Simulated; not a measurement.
ZrO2: Electric field gradients

The cell is a diffraction structure from the COD, its atoms then relaxed with PBE in this cell.

Space group P2_1/c (No. 14); a = 5.1420, b = 5.2087, c = 5.3099 Å, β = 99.17°.

```
site  Wyckoff  site symmetry       x       y       z
  Zr       4e              1  0.2768  0.0423  0.2098
  O5       4e              1  0.0719  0.3389  0.3392
  O9       4e              1  0.4479  0.7581  0.4795
```

One atom of each set is listed.

The numbers come from a DFT calculation (r2SCAN, plane waves and PAW, scalar-relativistic, 500 eV cutoff, Γ-centred 6×6×6 k-points, Fermi–Dirac smearing 0.02 eV).

V_zz is the principal component of the electric field gradient with the largest magnitude, η = (V_xx − V_yy)/V_zz and C_Q = eQV_zz/h.

91Zr: I = 5/2, Q = -176.0 mb; ¹⁷O: I = 5/2, Q = -25.58 mb. Q values from Pyykkö, Mol. Phys. 116, 1328 (2018).

Problem. What field gradients does the calculation give at each kind of site?

Solution. 

| site | atoms | first shell | V_xx, V_yy, V_zz (10²¹ V/m²) | η | C_Q (MHz) |
| --- | --- | --- | --- | --- | --- |
| Zr | 4 | 7 O at 2.05–2.25 Å | -2.46, -3.20, 5.66 | 0.13 | -24.1 |
| O5 | 4 | 3 Zr at 2.05–2.17 Å | -0.050, -0.98, 1.03 | 0.90 | -0.637 |
| O9 | 4 | 4 Zr at 2.15–2.25 Å | -0.092, -1.06, 1.15 | 0.84 | -0.710 |

Without spin–orbit coupling (the program notes it for Zr) the gradients can shift by some per cent, and by up to a factor of two, as the program warns.

Hardware: 4 threads of Arm Neoverse V2 (aarch64; 8 cores open to the job, memory cap 8.0 GiB, no GPU), a shared host with a load of 0.6 a core. Wall time 26 s, CPU time 1.7 min, peak memory 1.2 GiB.
